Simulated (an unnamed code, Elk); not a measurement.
Core levels of LiAg

```xyz
2
Lattice="3.1227 0.0000 0.0000 0.0000 3.1227 0.0000 0.0000 0.0000 3.1227" Properties=species:S:1:pos:R:3 pbc="T T T"
Li    1.5614    1.5614    1.5614
Ag    0.0000    0.0000    0.0000
```

Atoms are numbered in the order listed.

Structure from Materials Project entry mp-2426 (possibly hypothetical), not relaxed further.

Level of theory: DFT, PBE, all-electron APW+lo, Dirac cores, scalar-relativistic bands in Elk 11.2.3 with local patches.

Sampling and basis: a Γ-centred 9×9×9 k mesh, Fermi–Dirac smearing of 0.0544 eV, R·Kmax = 8 on the mean sphere radius, lmax = 10, no spin polarisation; the unnamed code's LAPW agrees with Elk's plain run of this crystal in finding no gap (where the two part, Elk's levels and gaps are left out).

Levels are Kohn–Sham eigenvalues in eV below the Fermi level. Cores are solved by the Dirac equation on point nuclei, without Breit or QED terms; the bands are scalar-relativistic. These are initial-state values: measured binding energies are usually larger (except deep s levels of the heaviest atoms), while splittings and shifts carry over better.

List the core levels of Ag2.

1s 25313.6, 2s 3724.1, 2p1/2 3460.5, 2p3/2 3285.2, 3s 680.67, 3p1/2 575.84, 3p3/2 544.89, 3d3/2 359.38, 3d5/2 353.15.

What are the spin–orbit splittings of the core shells of Ag2?

2p 175.3 eV, 3p 31.0 eV, 3d 6.2 eV.

Wall time with 2 atoms in the input: unnamed code, 6.1 s, on one thread (processor not recorded). Time covers all that its run computed. The unnamed code was a development build.
